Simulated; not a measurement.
## Levels of theory for FeSe2 (Pa-3)

All numbers come from an electronic-structure code. The values are computed, non-magnetic, and not measurements.

Structure: a 12-atom cell of FeSe2 (Pa-3) from a materials database, at its r2SCAN minimum. Space group Pa-3 (No. 205), cubic; conventional cell a = 5.770 Å, 16.01 Å³ an atom. Around Fe lie 6 Se at 2.40 Å; around Se lie 3 Fe at 2.40 Å and 1 Se at 2.45 Å.

Relaxed lattice by functional, symmetry kept:
```
functional  k mesh  a (Å)  volume (Å³/atom)
       PBE   4×4×4  5.779             16.08
    r2SCAN   4×4×4  5.770             16.01
```

On this one geometry the levels give:
```json
{"level": "PBE+SOC", "k mesh": "4×4×4", "gap (eV)": "0.20", "kind": "indirect", "edges": "Γ–X (0.85) → Γ", "least direct gap (eV)": "0.29"}
{"level": "r2SCAN", "k mesh": "4×4×4", "gap (eV)": "0.46", "kind": "indirect", "edges": "Γ–X (0.85) → Γ", "least direct gap (eV)": "0.47"}
{"level": "HSE06", "k mesh": "4×4×4", "gap (eV)": "1.59", "kind": "direct", "edges": "Γ", "least direct gap (eV)": "1.59"}
{"level": "PBE0", "k mesh": "4×4×4", "gap (eV)": "2.30", "kind": "direct", "edges": "Γ", "least direct gap (eV)": "2.30"}
```
PBE+SOC: smearing of 0.02 eV; the others have fixed occupations.
Wave cutoffs: 420 eV, 500 eV (r2SCAN).
Points off the special ones are mesh points or PBE's searched band edges, reused at the other levels. PBE's own run along the path (0.20 eV) came before the search for the edges and missed one, so it isn't listed.

HSE06 gives a direct gap of 1.59 eV at Γ.

Direct and least gap lie within 0.04 eV at some levels, so the kind of gap isn't settled.

Only the levels marked +SOC include spin-orbit coupling.

Gaps or overlaps of about a tenth of an eV are at the limit of these meshes: between the points read a gap can be smaller or closed.

The meshes of the hybrids are coarse, so their gaps aren't converged to the digits shown.

Timing: 7 timed runs behind this (inputs of 12 atoms) took 31 s to 4.1 min of wall time each (median 36 s), on one NVIDIA H100 GPU, with 2 threads of AMD EPYC 7R13 (Zen 3). Among them: r2SCAN single point, 31 s; PBE band structure, 31 s; PBE relaxation, 36 s; r2SCAN relaxation, 40 s; HSE06 single point, 4 min; PBE0 single point, 4.1 min. The times give a sense of scale, and aren't a controlled comparison. The hosts were shared with other jobs. The program was a development build.
